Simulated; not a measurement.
## ScB$_{2}$: what symmetry allows forces and stress to be

```yaml
crystal:
  lattice:
    - [3.06164, 0.18900, 0.00000]
    - [-1.36714, 2.74595, 0.00000]
    - [0.00000, 0.00000, 3.75021]
  atoms:
    - { symbol: Sc, position: [0.04892, 0.95108, 0.00000] }
    - { symbol: B, position: [0.27207, 0.72793, 0.50000] }
    - { symbol: B, position: [0.67901, 0.32099, 0.50000] }
```

Level of theory: DFT PBEsol, scalar-relativistic, plane waves, PAW.

Settings: cutoff 420 eV, Γ-centred mesh 14×14×10 on the computed 3-atom cell, Gaussian smearing of 0.10 eV; no spin polarisation.

This distorted cell has space group Amm2, with 4 operations.

Q: Without a calculation: in which directions can each atom feel a force?

A: A force must be left unchanged by every operation that keeps its atom in place, so it lies in the space that those operations leave fixed. Atoms that the group maps onto each other feel forces of one size.
```
atom site symmetry operations at the site equivalent to atom allowed force (Cartesian)
 Sc1            mm2                       4                   1  along (0.87, -0.50, 0.00)
  B2            mm2                       4                   2  along (0.87, -0.50, 0.00)
  B3            mm2                       4                   3  along (0.87, -0.50, 0.00)
```

That leaves 3 independent force components of 9, tied by 1 condition that the forces sum to zero, so 2 remain. A relaxation in this cell that keeps the symmetry moves the atoms in these directions alone.

Q: And the stress tensor?

A: It must be invariant under the point group, which leaves 3 independent components: yz, xz vanish. Further linear relations between components hold in this frame.

Q: Do the computed values obey this?

A: Yes. Forces (eV/Å):
```
Sc1 -2.439  1.408  0.000
B2   3.656 -2.111  0.000
B3  -1.217  0.703  0.000
```

Stress (GPa, compression positive, xx yy zz yz xz xy): 1.14 -21.80 3.52 0.00 0.00 -19.87. The program imposes the same operations on density, forces and stress, so this confirms the analysis and is no independent test of the calculation.

Cost: the PBEsol single point behind this (3 atoms in its input) needed 21 s on one thread (processor not recorded). Launch command: `dft run input.yaml --threads 1 --pin off --max-ram 1331MiB --backend cpu --events-out ev --progress --plain --runs-dir out`. The program was a development build.
